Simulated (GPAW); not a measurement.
Pb:

```
Pb
1.0
    -1.97966    1.97966    1.97966
     1.97966   -1.97966    1.97966
     1.97966    1.97966   -1.97966
Pb
1
Cartesian
  0.0000 0.0000 0.0000
```

This isn't the form of Pb at room conditions, which is fcc.

```yaml
Program: GPAW 26.7.0
Task: relaxation of cell and atoms
Functional: PBEsol
Dispersion: D3(BJ)
Potentials_or_basis: PAW data sets generated in the run's folder for this functional
Cutoff: 600 eV
Basis: pw
k_mesh: 9 × 9 × 9
Occupations: fermi-dirac, width 0.05 eV
Spin: no spin polarisation
```

At the start: pressure -4.6 GPa; volume 31.03 Å³/atom.

How do energy, volume and symmetry change on relaxing?

Over 4 steps the energy falls by 48.7 meV/atom and the volume is 27.99 Å³/atom (-9.8 %); space group Im-3m (No. 229, to 0.05 Å).

The path:
| step | energy change (eV) | largest force (eV/Å) | pressure (GPa) | volume (Å³) |
| --- | --- | --- | --- | --- |
| 1 | 0.0000 | 0.0000 | -4.55 | 31.03 |
| 2 | -0.0285 | 0.0000 | -3.17 | 29.88 |
| 3 | -0.0482 | 0.0000 | 0.59 | 27.67 |
| 4 | -0.0487 | 0.0000 | -0.06 | 27.99 |

Final structure:
```
Pb
1.0
    -1.91269    1.91269    1.91269
     1.91269   -1.91269    1.91269
     1.91269    1.91269   -1.91269
Pb
1
Cartesian
  0.0000 0.0000 0.0000
```

Caveat: the real-space grid changes only in steps as the cell moves; pairwise dispersion overbinds metals, which lowers pressure and volume.

Time and hardware: the PBEsol+D3(BJ) cell relaxation behind this took 19 s of wall time on one thread of Intel Xeon 6975P-C (Granite Rapids). The host was shared with other jobs.
